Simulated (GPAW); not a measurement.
Set up this calculation in GPAW 26.7.0, as an ASE script.

```
Task                : band structure
Functional          : LDA
Potentials or basis : the program's PAW data sets (release 1.2.1) made for this functional
Cutoff              : 600 eV
Basis               : pw
k mesh              : 6 × 6 × 2
Occupations         : fermi-dirac, width 0.05 eV
Spin                : no spin polarisation
Maxiter             : 150
Band path           : GMKGALHA,LM,KH
Band points         : 80
```

Crystal: SnS2.

```
Sn S
1.0
     3.67585    0.00000    0.00000
    -1.83792    3.18338    0.00000
     0.00000    0.00000   12.33895
Sn S
2 4
Cartesian
  1.8379 1.0611 1.5425
  0.0000 2.1223 7.7120
  0.0000 0.0000 6.2508
  0.0000 0.0000 0.0813
  0.0000 2.1223 3.0034
  1.8379 1.0611 9.1728
```

Measurements of this composition are mostly on another form, of space group No. 164.

These files were run (other wordings do the same):

run.py

```python
from ase import Atoms
from ase.dft.bandgap import bandgap
from ase.io import write
from ase.units import GPa
from gpaw import GPAW, PW

atoms = Atoms(['Sn', 'Sn', 'S', 'S', 'S', 'S'],
              cell=[[3.6758468805, 0.0, 0.0],
                    [-1.8379234402, 3.1833767789, 0.0],
                    [0.0, 0.0, 12.33894862]],
              scaled_positions=[[0.6666666667, 0.3333333333, 0.12501007],
                                [0.3333333333, 0.6666666667, 0.62501007],
                                [0.0, 0.0, 0.50658781],
                                [0.0, 0.0, 0.00658781],
                                [0.3333333333, 0.6666666667, 0.24340412],
                                [0.6666666667, 0.3333333333, 0.74340412]],
              pbc=True)

calc = GPAW(mode=PW(600),
            xc='LDA',
            kpts={'size': (6, 6, 2), 'gamma': True},
            occupations={'name': 'fermi-dirac', 'width': 0.05},
            nbands=43,
            convergence={'density': 1e-05, 'energy': 1e-05},
            maxiter=150,
            txt='gpaw.txt')
atoms.calc = calc
energy = atoms.get_potential_energy()
forces = atoms.get_forces()
stress = atoms.get_stress()
calc.write('gs.gpw')
write('result.traj', atoms)
print(f'Energy: {energy:.6f} eV')
print('Forces (eV/A):')
print(forces.round(4))
print('Stress (GPa):', (stress / GPa).round(3))
print('Fermi level:', round(calc.get_fermi_level(), 4), 'eV')
print(f'Gap: {bandgap(calc)[0]:.4f} eV, direct: {bandgap(calc, direct=True)[0]:.4f} eV')

path = atoms.cell.bandpath('GMKGALHA,LM,KH', npoints=80, eps=1e-4)
bs_calc = calc.fixed_density(kpts=path, symmetry='off', nbands=69,
                             convergence={'bands': 'CBM+6.0', 'eigenstates': 1e-6}, txt='bands.txt')
bs = bs_calc.band_structure()
bs.write('bs.json')
print(f'Gap on the path: {bandgap(bs_calc)[0]:.4f} eV')
```

Potentials or basis: the program's PAW data sets (release 1.2.1) made for this functional, pw.

Run with:

```console
$ OMP_NUM_THREADS=1 python run.py
```

It gave:

```
Pressure                : -2.5 GPa
Largest force           : 0.104 eV/Å
Band gap on the k mesh  : 1.24 eV, indirect (least direct gap 1.44 eV)
Band gap along the path : 1.22 eV, indirect (least direct gap 1.44 eV)
```

Caveat: spin-orbit coupling is left out, which moves the levels of the heavy elements.

It took 4.4 min on 1 thread of AMD EPYC 7R43 64-Core Processor (Zen 3), with other jobs on the host, peak memory 0.81 GiB.
